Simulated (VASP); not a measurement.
# Anharmonic free energy by thermodynamic integration: assorted systems

PBE, thermodynamic integration from the harmonic crystal, VASP 6.6.1. Force field (from an earlier run): trained on the fly. Cutoff, mesh and other numerical settings are chosen for each system.

| System | Space group | Temperature (K) | TEBEG | Anharmonic free energy (meV/atom) | Harmonic free energy, classical (meV/atom) |
|---|---|---|---|---|---|
| C | Fd-3m | 1800 | 1800 | -3.8 | -125 |
| MgO | Fm-3m | 1050 | 1050 | 2.5 | -167 |
| PbO₂ | P4_2/mnm | 1050 | 1050 | 0.5 | -313 |
| KMgF₃ | Pm-3m | 1050 | 1050 | 5.9 | -291 |
| HfSiO₄ | I4_1/amd | 1050 | 1050 | 1.1 | -187 |
| ZrSi₂ | Cmcm | 1050 | 1050 | -0.9 | -295 |
| ZnS | P6_3mc | 750 | 750 | -4.6 | -207 |
| TiAl | P4/mmm | 750 | 750 | 0.3 | -159 |
| PtSe₂ | P-3m1 | 750 | 750 | -3.3 | -232 |
| MoTe₂ | P6_3/mmc | 1050 | 1050 | -3.9 | -433 |
| Ir | Fm-3m | 1800 | 1800 | 19.5 | -997 |

Limits: ML_FF is the force field of an earlier training run on this subject; POSCAR.min is its relaxed minimum; DYNMATFULL holds the modes at that minimum; forces come from a force field fitted to DFT on this subject alone.

## Input for Ir (Fm-3m)

INCAR.step1:
```
PREC = Normal
ENCUT = 240
ISYM = 0
ISMEAR = 1
SIGMA = 0.2
LWAVE = False
LCHARG = False
ML_LMLFF = True
ML_MODE = run
NWRITE = 0
IBRION = 0
ISIF = 2
TEBEG = 1800
POTIM = 2.0
RANDOM_SEED = 131903 0 0
MDALGO = 4
NHC_PERIOD = 40
NHC_NCHAINS = 3
SCALEE = 0.019855
NSW = 30000
ML_OUTBLOCK = 10
```

INCAR.step2, as INCAR.step1 but for:
```
- RANDOM_SEED = 131903 0 0
- SCALEE = 0.019855
+ RANDOM_SEED = 964984 0 0
+ SCALEE = 0.101667
```

INCAR.step3 to INCAR.step8 change the same tags again: RANDOM_SEED = 630415 0 0, 34679 0 0, 40054 0 0, 599627 0 0, 391338 0 0, 394860 0 0; SCALEE = 0.237234, 0.408283, 0.591717, 0.762766, 0.898333, 0.980145.

KPOINTS:
```
k-points
0
Gamma
  1 1 1
```

POSCAR:
```
Ir
   1.00000000000000
     7.6623999999999999    0.0000000000000000    0.0000000000000000
     0.0000000000000000    7.6623999999999999    0.0000000000000000
     0.0000000000000000    0.0000000000000000    7.6623999999999999
  Ir
    32
Direct
     0.0005324019971546    0.0021740240965159    0.9978820218077925
     0.0005329105185980    0.0021739493203870    0.4978816900591028
     0.0005329068593512    0.5021739582822581    0.9978813618442848
     0.0005323454117859    0.5021738380901133    0.4978821074484427
     0.5005323563893724    0.0021738177306851    0.9978815422854186
     0.5005321378987073    0.0021740869451873    0.4978825151238903
     0.5005325083832121    0.5021737170780022    0.9978820990326585
     0.5005325956775620    0.5021744529746703    0.4978816612425208
     0.0005326358232406    0.2521738361887162    0.2478817389184927
     0.0005327877427031    0.2521737842536275    0.7478815868389025
     0.0005327018971200    0.7521736146124951    0.2478819103104784
     0.0005325530601176    0.7521743604074226    0.7478816353377129
     0.5005327464798617    0.2521736874016361    0.2478817760847196
     0.5005327500896019    0.2521741882732486    0.7478820749850591
     0.5005325617088521    0.7521740609573374    0.2478815851412295
     0.5005328082030919    0.7521742740677763    0.7478815780709936
     0.2505326593298832    0.0021741529119847    0.2478818681119709
     0.2505322194452300    0.0021742542514783    0.7478819111073981
     0.2505325144736533    0.5021739107830540    0.2478819617893539
     0.2505325824569525    0.5021739885259415    0.7478819838880310
     0.7505321200051802    0.0021735970743231    0.2478819920805321
     0.7505328409244769    0.0021741973283315    0.7478822306390349
     0.7505327823881893    0.5021737526879857    0.2478816254723187
     0.7505326495370633    0.5021741432213389    0.7478816397399038
     0.2505323025636723    0.2521735699796283    0.9978820489123054
     0.2505330350867715    0.2521745125099820    0.4978816192283361
     0.2505326670854556    0.7521741529224147    0.9978817365406881
     0.2505323028111281    0.7521736964028958    0.4978815805835413
     0.7505327369241627    0.2521738303135347    0.9978817332795911
     0.7505323483675348    0.2521740529344310    0.4978817770495600
     0.7505324738004563    0.7521736617036431    0.9978821634084593
     0.7505326466598534    0.7521744757689817    0.4978817236372715
```

Commands (each step's output is kept before the next begins):
```
cat potpaw_PBE.64/Ir/POTCAR > POTCAR
cp ../ML_FF ML_FF
cp ../DYNMATFULL DYNMATFULL
cp ../POSCAR.min POSCAR
cp INCAR.step1 INCAR
mpirun -np 8 vasp_gam > vasp.out
cp ../POSCAR.min POSCAR
cp INCAR.step2 INCAR
mpirun -np 8 vasp_gam > vasp.out
cp ../POSCAR.min POSCAR
cp INCAR.step3 INCAR
mpirun -np 8 vasp_gam > vasp.out
cp ../POSCAR.min POSCAR
cp INCAR.step4 INCAR
mpirun -np 8 vasp_gam > vasp.out
cp ../POSCAR.min POSCAR
cp INCAR.step5 INCAR
mpirun -np 8 vasp_gam > vasp.out
cp ../POSCAR.min POSCAR
cp INCAR.step6 INCAR
mpirun -np 8 vasp_gam > vasp.out
cp ../POSCAR.min POSCAR
cp INCAR.step7 INCAR
mpirun -np 8 vasp_gam > vasp.out
cp ../POSCAR.min POSCAR
cp INCAR.step8 INCAR
mpirun -np 8 vasp_gam > vasp.out
```

Timing: 11 timed runs behind this (inputs of 32 to 64 atoms) needed 2.4 to 38 min of wall time each (median 14 min), on 4 to 8 MPI ranks of various AMD EPYC and Intel Xeon processors. The hosts were shared, so the times are rough.
